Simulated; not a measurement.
input.yaml

```yaml
crystal:
  lattice:
    - [0.0, 3.913, 3.913]
    - [3.913, 0.0, 3.913]
    - [3.913, 3.913, 0.0]
  atoms:
    - { symbol: Sr, position: [0.5, 0.5, 0.5] }
    - { symbol: Sr, position: [0.75, 0.75, 0.75] }
    - { symbol: Pd, position: [0.125, 0.125, 0.125] }
    - { symbol: Pd, position: [0.625, 0.125, 0.125] }
    - { symbol: Pd, position: [0.125, 0.125, 0.625] }
    - { symbol: Pd, position: [0.125, 0.625, 0.125] }
basis:
  ecutwfc: 420
kpoints:
  mp_grid: { grid: [8, 8, 8] }
hamiltonian:
  xc: pbe
scf:
  occupations: { method: gaussian, width: 0.1 }
output:
  forces: true
  stress: true
  eigenvalues: true
  populations: true
```

Run as
```bash
dft run input.yaml --threads 1 --pin off --max-ram 2560MiB --backend cpu --events-out ev --progress --plain --runs-dir out
```

All numbers below come from an electronic-structure code, DFT PBE, scalar-relativistic, plane waves, PAW.

From the run's log, abridged (final results; tables in files aren't shown):

```
SCF 1 converged in 8 iterations: F = -34983.618975 eV  dr2 = 1.84e-9
SCF converged after 8 iterations
Free energy (F): -34983.618975 eV
Harris-Foulkes:  -34983.618975 eV  (|F-HF|=5.97e-10)
Internal energy: -34983.604877 eV  (E = F + TS)
E sigma→0 (E₀):  -34983.611926 eV
Entropy (-TS):   -0.014099 eV (-2.350 meV/atom)
Fermi energy:    14.868820 eV
--- Per-component energies (eV) ---
  E_band       = -962.918040
  E_kinetic    = 2558.103047
  E_local      = -11075.829597  (includes V_loc(G=0)·N_el)
  E_nonlocal   = 1270.856743
  E_hartree    = 4431.776680
  E_xc         = -1025.876433
  E_vxc        = -1176.462612  (∫ρ·V_xc dr)
  E_paw        = -20391.900675  (= ΣΔE_a)
  E_vpaw       = -1403.144562  (= ΣTr[D̂ρ^β])
  E_aug_tail   = 0.000746  (compensation charges beyond the density's cutoff)
  E_ewald      = -10750.735388
  E_smearing   = -0.014099  (= −TS)
--- Forces (eV/Å), atoms counted from 1 ---
  atom   1  Sr     0.00000000     0.00000000     0.00000000
  atom   2  Sr     0.00000000     0.00000000     0.00000000
  atom   3  Pd     0.00000000     0.00000000     0.00000000
  atom   4  Pd     0.00000000     0.00000000     0.00000000
  atom   5  Pd     0.00000000     0.00000000     0.00000000
  atom   6  Pd     0.00000000     0.00000000     0.00000000
--- Stress (GPa, compression-positive) ---
        3.545435       0.000000       0.000000
        0.000000       3.545435       0.000000
        0.000000       0.000000       3.545435
  P = ⅓ Tr σ = 3.5454 GPa (35.454 kbar)
--- Band table (eV; the first three rows and the last of 29) ---
  k-point 0: bands = ["-69.2222", "-69.1882", "-69.1882", "-69.1882", "-35.1603", "-35.0170", "-35.0170", "-35.0170", "-34.9746", "-34.9746", "-34.8623", "-34.8623", "-34.8623", "-34.8209", "-34.8209", "-34.8209", "-20.4250", "-20.2556", "-2.6967", "-2.6967", "-2.6967", "-2.2520", "-2.2520", "-2.2520", "8.8298", "10.1583", "10.5865", "10.5865", "10.5865", "11.2421", "11.2421", "11.5815", "11.5815", "11.5815", "13.2758", "13.2758", "13.2758", "13.3667", "13.3667", "13.3667", "13.3867", "13.3867", "14.8611", "14.8611", "14.8611", "15.3461", "15.3461", "15.9367", "15.9367", "15.9367", "16.5703", "17.9507", "17.9507", "17.9507", "21.8527", "21.8527"]
  k-point 1: bands = ["-69.2213", "-69.1892", "-69.1882", "-69.1882", "-35.1525", "-35.0147", "-35.0135", "-35.0135", "-34.9727", "-34.9727", "-34.8662", "-34.8662", "-34.8623", "-34.8314", "-34.8224", "-34.8224", "-20.4201", "-20.2605", "-2.7038", "-2.7038", "-2.6951", "-2.2582", "-2.2438", "-2.2438", "8.9692", "10.2553", "10.6278", "10.6476", "10.6476", "11.2793", "11.2793", "11.5276", "11.6029", "11.6029", "13.1714", "13.1714", "13.2375", "13.2681", "13.3277", "13.3277", "13.3620", "13.3620", "14.4684", "14.4684", "14.8611", "15.5366", "15.6450", "15.6450", "16.1241", "16.1944", "16.1944", "17.8897", "17.8897", "18.5048", "21.7021", "21.7021"]
  k-point 2: bands = ["-69.2187", "-69.1918", "-69.1882", "-69.1882", "-35.1326", "-35.0059", "-35.0058", "-35.0058", "-34.9652", "-34.9652", "-34.8787", "-34.8787", "-34.8623", "-34.8609", "-34.8254", "-34.8254", "-20.4068", "-20.2736", "-2.7198", "-2.7198", "-2.6995", "-2.2633", "-2.2252", "-2.2252", "9.3368", "10.5162", "10.7538", "10.7992", "10.7992", "11.3927", "11.3927", "11.4138", "11.6914", "11.6914", "12.8873", "12.8983", "12.8983", "13.1745", "13.1745", "13.2498", "13.3501", "13.3501", "13.9113", "13.9113", "14.3468", "14.8610", "16.0210", "16.1808", "16.1808", "16.5878", "16.5878", "17.7421", "17.7421", "19.0218", "21.4187", "21.4187"]
  k-point 28: bands = ["-69.2053", "-69.2053", "-69.1882", "-69.1882", "-35.0366", "-35.0366", "-34.9751", "-34.9751", "-34.9328", "-34.9328", "-34.9295", "-34.9295", "-34.8840", "-34.8840", "-34.8493", "-34.8493", "-20.3400", "-20.3400", "-2.8098", "-2.8098", "-2.4785", "-2.4785", "-2.1399", "-2.1399", "10.8247", "10.8247", "11.2436", "11.2436", "11.4195", "11.4195", "11.5896", "11.5896", "12.0899", "12.0899", "12.2165", "12.2165", "12.4530", "12.4530", "12.6049", "12.6049", "13.1043", "13.1043", "13.1740", "13.1740", "13.8745", "13.8745", "15.2454", "15.2454", "17.5434", "17.5434", "17.8873", "17.8873", "19.0304", "19.0304", "20.4031", "20.4031"]
--- Löwdin populations: 6 sites ---
  site symbol q [e]
     0     Sr      9.1244
     1     Sr      9.1244
     2     Pd     17.6246
     3     Pd     17.6246
     4     Pd     17.6246
     5     Pd     17.6246
  spilling = 0.035356 (of n_electrons = 92.000000)
```

Self-consistency was reached.

Time: 13 s on 1 thread of Arm Neoverse V1, on a shared host, peak memory 0.43 GiB.